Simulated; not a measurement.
## LiC (Immm) under strain

LiC (Immm) from a database structure, relaxed with r2SCAN in a plane-wave code. Space group Immm (No. 71), orthorhombic; conventional cell a = 3.611 Å, b = 4.822 Å, c = 5.358 Å, 11.66 Å³ an atom. Li has 6 C at 2.20–2.37 Å; C has 1 C at 1.25 Å and 6 Li at 2.20–2.37 Å.

The axes x, y and z are those of this cell:
```
CELL_PARAMETERS angstrom
-1.80540 2.41098 2.67887
1.80540 -2.41098 2.67887
1.80540 2.41098 -2.67887
ATOMIC_POSITIONS crystal
Li 0.73875 0.23875 0.50000
Li 0.26125 0.76125 0.50000
C 0.87045 0.00000 0.87045
C 0.12955 0.00000 0.12955
```

Unstrained: The PBE gap is indirect, 3.328 eV (W to Γ), below the direct gap of 3.624 eV at Γ. The r2SCAN gap is indirect, 3.755 eV (W to Γ), below the direct gap of 3.980 eV at Γ. The HSE06 gap is direct at Γ: 4.725 eV. Meshes: PBE 8×8×8, r2SCAN 8×8×8, HSE06 6×6×6. Strains are changes of length per length, and xy shears are angles. After each strain the atoms were relaxed again with r2SCAN in this cell and within any symmetry left, so distortions that break it or need a larger cell weren't tested; points keep the names that they have in the unstrained zone. No spin polarisation and no zero-point or thermal motion.

Changes of the least gap in eV (an overlap counts as a negative gap):
```json
{"strain": "xy shear, engineering strain (angle) -5.56 %", "volume change (%)": "-0.1", "space group": "C2/m", "PBE": "+0.006", "r2SCAN": "+0.006", "HSE06": "-0.001", "energy rise, r2SCAN (meV/atom)": "2.0"}
{"strain": "uniaxial +0.3 % along x", "volume change (%)": "+0.3", "space group": "Immm", "PBE": "+0.017", "r2SCAN": "+0.018", "HSE06": "+0.024", "energy rise, r2SCAN (meV/atom)": "0.0"}
{"strain": "isotropic +0.93 % on every length", "volume change (%)": "+2.8", "space group": "Immm", "PBE": "+0.050", "r2SCAN": "+0.052", "HSE06": "+0.052", "energy rise, r2SCAN (meV/atom)": "1.2"}
{"strain": "epitaxial +2.09 % in the xy plane, free normal strain -0.60 %", "volume change (%)": "+3.6", "space group": "Immm", "PBE": "+0.163", "r2SCAN": "+0.169", "HSE06": "+0.105", "energy rise, r2SCAN (meV/atom)": "3.9"}
```

Xy shear, engineering strain (angle) -5.56 %. HSE06: the gap goes from 4.725 to 4.724 eV (-0.001 eV). Stress change with r2SCAN, compression positive: xx +0.05, yy +0.01, zz +0.04, xy +0.97 GPa.

Uniaxial +0.3 % along x, other directions held. HSE06: the gap goes from 4.725 to 4.749 eV (+0.024 eV). Stress change with r2SCAN, compression positive: xx -0.24, yy 0.00, zz -0.04 GPa.

Isotropic +0.93 % on every length. HSE06: the gap goes from 4.725 to 4.777 eV (+0.052 eV). Stress change with r2SCAN, compression positive: xx -0.91, yy -1.65, zz -1.02 GPa. For HSE06, dE_g/d ln V = 1.9 eV over this step.

Epitaxial +2.09 % in the xy plane, free normal strain -0.60 %. HSE06: the gap goes from 4.725 to 4.830 eV (+0.105 eV); it turns from direct (Γ) to indirect (Γ–X (0.33) → Γ). Stress change with r2SCAN, compression positive: xx -1.65, yy -3.31, zz 0.00 GPa.

Where an edge lies off the special points, it is a point of the mesh or the k point where a search put PBE's edge or least direct gap, reused for the other functionals, whose own edges may lie a little apart.

The meshes of the hybrids are coarse, so their gaps aren't converged to the digits shown.

Wall time of the runs with 4 atoms in the input: PBE single point (5 runs), 1.1 to 1.6 s each; r2SCAN single point (5 runs), 2.7 to 4 s each; HSE06 single point (5 runs), 31 to 41 s each. They ran on 4 threads of Arm Neoverse V2. Launch command: `dft run input.yaml --threads 4 --pin off --max-ram 4608MiB --backend cpu --events-out ev --progress --plain --runs-dir out`. This isn't a like-for-like benchmark. The hosts were shared, so the times are rough. The program was a development build.
